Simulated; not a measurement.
Sr2CuO3:

```
CELL_PARAMETERS angstrom
-1.74250 1.95600 6.34400
1.74250 -1.95600 6.34400
1.74250 1.95600 -6.34400
ATOMIC_POSITIONS crystal
Sr 0.85240 0.35240 0.50000
Sr 0.14760 0.64760 0.50000
Cu 0.50000 0.00000 0.50000
O 0.00000 0.00000 0.00000
O 0.65400 0.15400 0.50000
O 0.34600 0.84600 0.50000
```

Program: an electronic-structure code. Alike in all runs: task band structure; potentials or basis built-in PAW; cell as given; cutoff (eV) 420; smearing fermi-dirac 0.05 eV.

Order these runs on this cell by their pressure, lowest first.
A. level LDA; spin SOC, no magnetisation; k mesh 7 × 7 × 7
B. level PBEsol; spin off; k mesh 10 × 10 × 10
C. level PBE; spin SOC, no magnetisation; k mesh 7 × 7 × 7

A (-6.2 GPa), B (-2.1 GPa), C (3.2 GPa).

Caveats: the PAW data sets come from PBE, with cores solved anew for the run's functional, which leaves a small shift of forces and pressure (some runs); an odd number of electrons without spin polarisation forces a metal (some runs); a magnetic or distorted state may lie lower (some runs).

Cost: 3 timed runs behind this (inputs of 6 atoms) took 20 s to 2.4 min of wall time each, on 2 threads of Intel Xeon Platinum 8488C (Sapphire Rapids). The hosts were shared, so the times are rough. The program was a development build.
